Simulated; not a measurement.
ZrS2: field gradients at two levels of theory

Cell: a computed structure from the Materials Project (it need not be an observed phase).

```cif
data_structure
_symmetry_space_group_name_H-M 'P 1'
_symmetry_Int_Tables_number 1
_cell_length_a 3.6914
_cell_length_b 3.6914
_cell_length_c 6.0411
_cell_angle_alpha 90.000
_cell_angle_beta 90.000
_cell_angle_gamma 120.000
_cell_volume 71.29
loop_
_atom_site_label
_atom_site_type_symbol
_atom_site_fract_x
_atom_site_fract_y
_atom_site_fract_z
_atom_site_occupancy
Zr1 Zr 0.00000 0.00000 0.00000 1
S2 S 0.66667 0.33333 0.76209 1
S3 S 0.33333 0.66667 0.23791 1
```

Atoms are numbered from 1 in the order listed; like atoms form one site, named after its first atom.

First run. Method: Kohn–Sham DFT, PBE, plane waves and PAW, scalar-relativistic, 420 eV cutoff, Γ-centred 10×10×6 k-points, Fermi–Dirac smearing 0.01 eV.

| site | atom | V_zz (10²¹ V/m²) | η |
| --- | --- | --- | --- |
| Zr | 1 | -0.51 | 0.00 |
| S | 2 | -0.27 | 0.00 |

Second run. The same atoms and settings, except that the functional is r2SCAN and the cutoff is 500 eV.

Question: What does the second run give?

Answer: 

```json
{"site": "Zr", "atom": "1", "V_zz": "-0.29", "η": "0.00", "change of V_zz": "+0.22"}
{"site": "S", "atom": "2", "V_zz": "-0.24", "η": "0.00", "change of V_zz": "+0.03"}
```

The largest change of V_zz is on Zr, from -0.51 to -0.29. In per cent, |V_zz| changes by -44 on Zr (all sites that start above 0.5).

For the first run: Without spin–orbit coupling (the program notes it for Zr) the gradients can shift by some per cent, and by up to a factor of two, as the program warns.
For the second run: Without spin–orbit coupling (the program notes it for Zr) the gradients can shift by some per cent, and by up to a factor of two, as the program warns.

Time and hardware: of two timed runs behind this (inputs of 3 atoms), the shorter needed 7.3 s of wall time and the longer 15 s, on one thread of Arm Neoverse V2. Launch command: `dft run input.yaml --threads 1 --pin off --max-ram 3072MiB --backend cpu --events-out ev --progress --plain --runs-dir out`. The hosts were shared, so the times are rough. The program was a development build.
